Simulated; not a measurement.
# LaAs: a single-point run

The task is a single-point run on LaAs. The structure is shown as the input types it.

Program: an electronic-structure code. Level of theory: density functional or hybrid calculation with the settings of its input, plane waves (as first typed). These are calculated values, not measurements.

## (1) Starting point

It takes space group Fm-3m (No. 225, cubic). Conventional cell: a = 6.204 Å, b = 6.204 Å, c = 6.204 Å, α = 90.00°, β = 90.00°, γ = 90.00°. La (site symmetry m-3m) has 6 As at 3.10 Å as nearest neighbours. As (site symmetry m-3m) has 6 La at 3.10 Å as nearest neighbours.

As a file:

```cif
data_structure
_symmetry_space_group_name_H-M 'Fm-3m'
_symmetry_Int_Tables_number 225
_cell_length_a 6.2041
_cell_length_b 6.2041
_cell_length_c 6.2041
_cell_angle_alpha 90.000
_cell_angle_beta 90.000
_cell_angle_gamma 90.000
_cell_volume 238.80
loop_
_atom_site_label
_atom_site_type_symbol
_atom_site_symmetry_multiplicity
_atom_site_Wyckoff_symbol
_atom_site_fract_x
_atom_site_fract_y
_atom_site_fract_z
_atom_site_occupancy
La1 La 4 b 0.50000 0.00000 0.00000 1
As1 As 4 a 0.00000 0.00000 0.00000 1
```

## (2) Running it

File input.yaml:

```yaml
crystal:
  lattice:
    - [0.0, 3.1020285085, 3.1020285085]
    - [3.1020285085, 0.0, 3.1020285085]
    - [3.1020285085, 3.1020285085, 0.0]
  atoms:
    - { symbol: La, position: [0.5, 0.5, 0.5] }
    - { symbol: As, position: [0.0, 0.0, 0.0] }
kpoints:
  mp_grid: { grid: [2, 4, 6] }
hamiltonian:
  xc: pbesol
scf:
  occupations: { method: fermi_dirac, width: 0.02 }
  n_extra_bands: 4
output:
  forces: true
  stress: true
  eigenvalues: true
```

The run is started by

```sh
dft run input.yaml --threads 4 --pin off --max-ram 3686MiB --backend cpu --events-out ev --progress --plain --runs-dir out
```

What happens when this is run?

The program finished normally, with warnings (symmetry narrowed by mesh). Its log warns: «crystal.symmetry: narrowed to the stabiliser of the k-point mesh — unitary ops 48 → 4; excluded 44 operations that carry a point of the 2×4×6 mesh (shift [0, 0 ...»

The suspect setting: kpoints.mp_grid.grid is [2, 4, 6]. The mesh doesn't respect the lattice's symmetry: fewer operations survive, and spurious anisotropy appears.

Run again and compare: set kpoints.mp_grid.grid to [6, 6, 6].

Run times: of two timed runs behind this (inputs of 2 atoms), the shorter took 0.98 s of wall time and the longer 1.1 s, on 4 threads of Arm Neoverse N1. Of these: PBEsol single point, 0.98 s. The hosts were shared, so the times are rough. The program was a development build.
